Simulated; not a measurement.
The system is CrSBr.

```
Br Cr S
1.0
     3.54046    0.00000    0.00000
     0.00000    4.75547    0.00000
     0.00000    0.00000    8.39404
Br Cr S
2 2 2
Direct
  0.50000 0.50000 0.33404
  0.00000 0.00000 0.66596
  0.00000 0.50000 0.12126
  0.50000 0.00000 0.87874
  0.00000 0.00000 0.07050
  0.50000 0.50000 0.92950
```

The cell is a database's computed one.

Base run:

| Quantity | Value |
| --- | --- |
| Program | unnamed code |
| Functional | PBE |
| Potentials or basis | built-in PAW |
| Cutoff | 420 eV (not typed: the program's choice for these potentials) |
| k mesh | 6 × 5 × 3 |
| Occupations | fermi-dirac, width 0.05 eV |
| Spin | collinear spin, ferromagnetic start |
| Starting moments | [0.0, 0.0, 4.5, 4.5, 0.0, 0.0] μB |
| Fixed moment | 9 μB |

Its results: pressure 6.1 GPa; site moments Br +0.20; Cr +3.18; S +0.33 μB; largest force 0.892 eV/Å.

Question: After a change of settings the same cell gave: pressure 3.0 GPa; site moments Br +0.11; Cr +2.97; S +0.10 μB; largest force 0.323 eV/Å. Which change was it?
A. fixed moment from 9 μB to 1.5 μB; moments at the start from [0.0, 0.0, 4.5, 4.5, 0.0, 0.0] to [0.0, 0.0, 0.75, 0.75, 0.0, 0.0]
B. fixed moment from 9 μB to 7.5 μB; moments at the start from [0.0, 0.0, 4.5, 4.5, 0.0, 0.0] to [0.0, 0.0, 3.75, 3.75, 0.0, 0.0]
C. fixed moment from 9 μB to 6 μB; moments at the start from [0.0, 0.0, 4.5, 4.5, 0.0, 0.0] to [0.0, 0.0, 3.0, 3.0, 0.0, 0.0]
D. fixed moment from 9 μB to 12 μB; moments at the start from [0.0, 0.0, 4.5, 4.5, 0.0, 0.0] to [0.0, 0.0, 6.0, 6.0, 0.0, 0.0]

Answer: B.

Caveats: the total moment is fixed, so each spin has its own Fermi level; only a ferromagnetic start was run, and an antiferromagnetic order may lie lower in energy; the thresholds are loose for stress.

Timing: 7 timed runs behind this (PBE single point; inputs of 6 atoms) needed 14 to 22 s of wall time each (median 15 s), on 2 threads of Arm Neoverse V1. Launch command: `dft run input.yaml --threads 2 --pin off --max-ram 5632MiB --backend cpu --events-out ev --progress --plain --runs-dir out`. The hosts were shared with other jobs. The program was a development build.
